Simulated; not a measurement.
# SiS2 (I-42d): band structure with PBE0

Aim: the band structure of SiS2 with PBE0.

Everything below comes from runs of the program. Logs are shortened: lines on timing, memory, paths and dates and some standing lists are left out, and cuts for length are marked.

## 1. Starting point

Symmetry: I-42d, No. 122, tetragonal system. Conventional cell: a = 5.559 Å, b = 5.559 Å, c = 8.674 Å, α = 90.00°, β = 90.00°, γ = 90.00°. S (site symmetry 2) has 2 Si at 2.14 Å as nearest neighbours. Si (site symmetry -4) is surrounded by 4 S at 2.14 Å.

The cell comes from a database or a generator and needn't be the stable form of this composition.

## 2. Band structure, PBE0

input

```
crystal:
  lattice:
    - [-2.7796146958, 2.7796146958, 4.3369798791]
    - [2.7796146958, -2.7796146958, 4.3369798791]
    - [2.7796146958, 2.7796146958, -4.3369798791]
  atoms:
    - { symbol: S, position: [0.65798887, 0.625, 0.53298887] }
    - { symbol: S, position: [0.375, 0.90798887, 0.03298887] }
    - { symbol: S, position: [0.875, 0.34201113, 0.96701113] }
    - { symbol: S, position: [0.09201113, 0.125, 0.46701113] }
    - { symbol: Si, position: [0.0, 0.0, 0.0] }
    - { symbol: Si, position: [0.75, 0.25, 0.5] }
hamiltonian:
  xc: pbe0
  pseudopotentials: { kind: paw }
kpoints:
  mp_grid: { grid: [6, 6, 6] }
  band_path:
    path:
      - [[0.0, 0.0, 0.0], [0.0, 0.0, 0.5], [-0.2053829502, 0.2053829502, 0.5], [-0.3526914751, 0.3526914751, 0.3526914751], [0.0, 0.0, 0.0], [0.5, 0.5, -0.5], [0.3526914751, 0.6473085249, -0.3526914751], [0.0, 0.5, 0.0], [0.25, 0.25, 0.25], [0.5, 0.5, -0.2053829502], [0.5, 0.5, -0.5]]
      - [[0.0, 0.0, 0.5], [0.25, 0.25, 0.25]]
    npoints: 4
scf:
  occupations: { method: fermi_dirac, width: 0.05 }
  n_extra_bands: 15
output:
  forces: true
  stress: true
  eigenvalues: true
  fatbands: false
  write_density: true
  write_potential: true
  elf: true
  volumetric_format: npy
```

Potentials or basis: built-in PAW.

The program printed:

```text
Warning: output.stress: scf.convergence.dr2_threshold = 1e-7 eV (the SCF's general default) is looser than the 6e-10 eV advised for a printed stress (1e-10 eV for each atom of the cell: 6). What an SCF threshold leaves in a stress goes as its square root, and in the free energy as the threshold itself, and one threshold admits the most on a small cell: of the crystals measured, under no hybrid functional and no lock of the moments, on runs that ended without the residual-converged pass, on stresses that held no estimate of that error, the worst erred by over 100 MPa in a component at 1e-7 eV an atom and by under 5 at 1e-10. Set scf.convergence.dr2_threshold to 6e-10 eV or tighter. The threshold is an SCF's pass mark: one that does not reach it within its budget of iterations ends unconverged, or closes short of it on a stop that the run arms, and scf.convergence.dr2_threshold's page says what that costs each kind of run
Warning: output.stress: scf.exx.energy_threshold = 1e-6 eV is looser than the 6e-8 eV advised for a stress under a hybrid functional (1e-8 eV for each atom of the cell: 6). Every SCF of the exchange loop can meet its threshold on dr2 while the loop round them stops early: no threshold on dr2 bounds what that leaves in the stress. Set scf.exx.energy_threshold to 6e-8 eV or tighter. The threshold is the loop's pass mark: a loop that does not reach it within its budget of cycles ends unconverged, and scf.exx.energy_threshold's page has the law
scf.n_extra_bands = 15 over 16 filled bands (N_el = 32.0): the run solves 31 bands
GPUs: using 1 of 1 available (devices: 1).
Engine: dft, x86_64-unknown-linux-gnu
Pseudopotentials: kind: paw
Pseudopotential: S, paw, valence charge 6, recommended cutoff 420 eV (normal), S.paw
Pseudopotential: Si, paw, valence charge 4, recommended cutoff 420 eV (normal), Si.paw
Functional definition: PBE0
  parameter a = 0.25
  parameter kappa = 0.804
  parameter beta = 0.06672455060314922
  exchange = (1 - a)*pbe_x(kappa = kappa, mu = beta*pi^2/3) + a*exact_x
  correlation = pbe_c(beta = beta)
device memory: the entry about to start is reckoned to put 1.6 GiB on a device that reports 73.6 GiB free (of which the cap on the GPU budget leaves the run 18.0 GiB)
GPU FFT provider: cuFFT
GPU libraries: cuBLAS 13.8.2, cuFFT 12.4.0, cuSOLVER 12.3.4
Crystal: 6 atoms, lattice volume = 134.034 Å³
Basis set: ecut = 420 eV, 2631 PW (Γ), exchange–correlation on 80×80×80 points (8 copies of the dense FFT grid, shifted against one another)
Bands: 31, of which v1, the nominal top of the filled ones, is band 16 counted from 1 (15 counted from 0)
Symmetry: 8 space group operations
Space group: I-42d (ITA 122), of the structure as read, at distance tolerance 5.1e-5 Å
k-points: 30 of 216 (time reversal used)
Non-local potential: S, projectors of the file, l = 0: 2, l = 1: 2, l = 2: 2
Non-local potential: Si, projectors of the file, l = 0: 2, l = 1: 2, l = 2: 2
PAW form: soft (Blöchl's): semilocal exchange-correlation on the pseudo side does not see the compensation charge
PAW frozen core: S, regenerated for the run's functional, and the local potential with it (the file was generated under x = pbe(κ = 0.804, μ = 0.2195149727645171), c = pbe(β = 0.06672455060314922))
PAW frozen core: Si, regenerated for the run's functional, and the local potential with it (the file was generated under x = pbe(κ = 0.804, μ = 0.2195149727645171), c = pbe(β = 0.06672455060314922))
PAW one-centre angular grid: S, 110 points (default); XC on 64 Gauss nodes
[... 44 lines left out ...]
SCF 3 converged in 4 iterations: F = -4888.040389 eV  dr2 = 3.95e-10
  Residual-converged pass: ⟨swp⟩=3.0  Hψ=1521  notcnv=0  max |occ|·‖R‖ = 7.6e-7 eV (tolerance 7.7e-7 eV)  dr2=3.97e-10  dr2_onsite=1.37e-11  max |Δocc| = 0.0e0
hybrid outer 2: dexx = +4.352e-7 eV, tail = 3.30e-9 eV, Δε = 9.03e-4 eV (about 1.64e-5 eV left of the loop's levels), ΔF = 5.64e-4 eV/Å (tail 1.23e-4)
device memory: the entry about to start is reckoned to put 0.9 GiB on a device that reports 73.5 GiB free (of which the cap on the GPU budget leaves the run 18.0 GiB)
NSCF: frozen V_eff on 46 k-points, pencils in batches of 32, up to order 140
hybrid SCF converged: 2 outer / 10 inner (+2 warm-up), last move |dexx| = 4.35e-7 eV, tail = 3.30e-9 eV
Stability not checked: this state was not tested for a lower state beside it, because the functional holds exact exchange (a hybrid, or Hartree-Fock), whose exchange loop this test does not read (fock_operator; see scf.lower_state_search)
Free energy (F): -4888.040389 eV
Frozen-core exchange: fock
Harris-Foulkes:  -4888.040389 eV  (|F-HF|=2.54e-10)
Internal energy: -4888.040389 eV  (E = F + TS)
E sigma→0 (E₀):  -4888.040389 eV
Fermi energy:    4.946080 eV
--- Per-component energies (eV) ---
  E_band       = -104.462008
  E_kinetic    = 512.435838
  E_local      = -706.058533  (includes V_loc(G=0)·N_el)
  E_nonlocal   = 161.766294
  E_hartree    = 223.144166
  E_xc         = -385.545467
  E_vxc        = -344.840396  (∫ρ·V_xc dr)
  E_exx        = -70.194350  (= α·E_x^exact, valence–valence)
  E_paw        = -3474.796194  (= ΣΔE_a)
  E_vpaw       = -33.665401  (= ΣTr[D̂ρ^β])
  E_aug_tail   = 0.000017  (compensation charges beyond the density's cutoff)
  E_ewald      = -1148.328938
  E_core_change = -0.463221  (= ΣΔE_core)
  E_smearing   = -0.000000  (= −TS)
  E_closure    = 0.000000  (closes the sum)
  Σ components = -4888.040389   (vs F -4888.040389, Δ=0.00e0)
--- Forces (eV/Å), atoms counted from 1 ---
  atom   1  S      0.00000000     0.05081710     0.00000000
  atom   2  S      0.05081710    -0.00000000     0.00000000
  atom   3  S     -0.05081710    -0.00000000    -0.00000000
  atom   4  S      0.00000000    -0.05081710     0.00000000
  atom   5  Si     0.00000000    -0.00000000     0.00000000
  atom   6  Si     0.00000000    -0.00000000     0.00000000
  max |Σ_I F_I| component: 8.85e-17 eV/Å
--- Stress (GPa, compression-positive) ---
       -0.055736       0.000000       0.000000
        0.000000      -0.055736      -0.000000
        0.000000      -0.000000       0.045502
  P = ⅓ Tr σ = -0.0220 GPa (-0.220 kbar)
--- Band table (eV; the first three rows and the last of 30) ---
  k-point 0: bands = ["-13.1557", "-10.5817", "-10.5817", "-10.0438", "-6.6704", "-2.7816", "-2.7816", "-1.9506", "-1.8774", "-1.0150", "0.5459", "0.9875", "0.9875", "1.9458", "1.9458", "2.3035", "7.3617", "8.5788", "8.7528", "10.1004", "10.1004", "10.7625", "11.9849", "11.9849", "12.2251", "12.9098", "13.7534", "13.9012", "14.1416", "15.4350", "15.4975"]
  k-point 1: bands = ["-13.0071", "-10.8188", "-10.6199", "-10.1370", "-6.4084", "-3.4008", "-2.5974", "-1.7082", "-1.2264", "-1.1330", "0.7799", "0.9979", "1.0759", "1.5369", "1.8356", "2.0335", "7.7127", "8.9052", "9.1117", "9.8561", "10.1519", "10.8535", "11.3871", "11.5008", "12.6173", "12.9697", "13.2035", "13.8370", "14.4671", "14.5336", "15.1680"]
  k-point 2: bands = ["-12.5904", "-11.3557", "-10.6658", "-10.3801", "-5.7753", "-4.2065", "-2.0969", "-1.4863", "-1.2990", "-0.3951", "0.2324", "0.9645", "1.4752", "1.5397", "1.8463", "1.9778", "8.1446", "8.5190", "9.1433", "9.5248", "10.1706", "10.2667", "10.8618", "12.0262", "12.1886", "13.0794", "13.2014", "13.3604", "14.2960", "14.7836", "15.2446"]
  k-point 29: bands = ["-11.9718", "-11.9718", "-10.6949", "-10.6949", "-4.6531", "-4.6531", "-1.8578", "-1.8578", "0.0974", "0.0974", "0.4205", "0.4205", "0.4275", "0.4275", "2.2375", "2.2375", "7.8396", "7.8396", "7.8975", "7.8975", "10.4199", "10.4199", "11.6504", "11.6504", "12.5226", "12.5226", "14.2393", "14.2393", "15.4394", "15.4394", "15.8100"]
```

rho_z.tsv:

```text
# z_ang	rho[e/angstrom^3]
# format = dft-planar-average/11
# lattice	-2.779614696	2.779614696	4.336979879
# lattice	2.779614696	-2.779614696	4.336979879
# lattice	2.779614696	2.779614696	-4.336979879
# sites	6
# site	16	1.389807348	1.573200044	3.252734909
# site	16	1.573200044	-1.389807348	5.421224849
# site	16	1.206414652	4.169422044	1.084244970
# site	16	1.389807348	1.206414652	-1.084244970
# site	14	0.000000000	0.000000000	0.000000000
# site	14	-0.000000000	2.779614696	2.168489940
0.000000	2.737445e-1
0.146334	2.728651e-1
0.292668	2.699976e-1
0.439003	2.645939e-1
0.585337	2.561504e-1
0.731671	2.446486e-1
[... 32 lines left out ...]
5.560699	2.699976e-1
5.707033	2.728651e-1
```

Wall time 3.1 min (1 × NVIDIA H100 80GB HBM3 with 2 threads of AMD EPYC 7R13 (Zen 3), shared host); peak memory 4 GiB.

What came out:

```
Free energy             : -4888.0404 eV
Pressure                : 0.0 GPa
Largest force           : 0.051 eV/Å
Band gap on the k mesh  : 4.94 eV, indirect (least direct gap 5.06 eV)
Band gap along the path : 4.94 eV, indirect (least direct gap 5.06 eV)
```

Forces on the atoms (eV/Å):
```
S    0.000  0.051  0.000
S    0.051  0.000  0.000
S   -0.051  0.000  0.000
S    0.000 -0.051  0.000
Si   0.000  0.000  0.000
Si   0.000  0.000  0.000
```

Stress tensor (GPa, compression positive):
```
-0.06  0.00  0.00
 0.00 -0.06  0.00
 0.00  0.00  0.05
```

Levels at the corners of the path, in eV from the valence-band top:
```csv
point,band 12,band 13,band 14,band 15,band 16,band 17,band 18,band 19,band 20,band 21
Γ,-1.43,-1.43,-0.48,-0.48,-0.12,4.94,6.16,6.33,7.68,7.68
X,-1.91,-0.77,-0.77,-0.24,-0.24,5.71,5.71,6.62,6.62,7.30
Y,-2.03,-0.92,-0.92,-0.23,-0.23,5.65,5.65,6.72,6.72,7.17
S,-1.83,-1.74,-0.78,-0.55,0.00,5.18,5.74,5.98,6.72,7.56
Γ,-1.43,-1.43,-0.48,-0.48,-0.12,4.94,6.16,6.33,7.68,7.68
Z,-2.00,-1.99,-1.99,-0.18,-0.18,5.42,5.42,5.48,5.48,8.00
S1,-1.83,-1.74,-0.78,-0.55,0.00,5.18,5.74,5.98,6.72,7.56
N,-2.28,-1.07,-1.01,-0.31,-0.22,5.66,6.43,6.51,6.90,8.13
P,-1.98,-0.58,-0.58,-0.51,-0.51,5.80,5.80,6.45,6.45,7.87
Y1,-2.03,-0.92,-0.92,-0.23,-0.23,5.65,5.65,6.72,6.72,7.17
Z,-2.00,-1.99,-1.99,-0.18,-0.18,5.42,5.42,5.48,5.48,8.00
X,-1.91,-0.77,-0.77,-0.24,-0.24,5.71,5.71,6.62,6.62,7.30
P,-1.98,-0.58,-0.58,-0.51,-0.51,5.80,5.80,6.45,6.45,7.87
```

Caveat: the PAW data sets come from PBE, with cores solved anew for the run's functional, which leaves a small shift of forces and pressure; the thresholds are loose for stress.
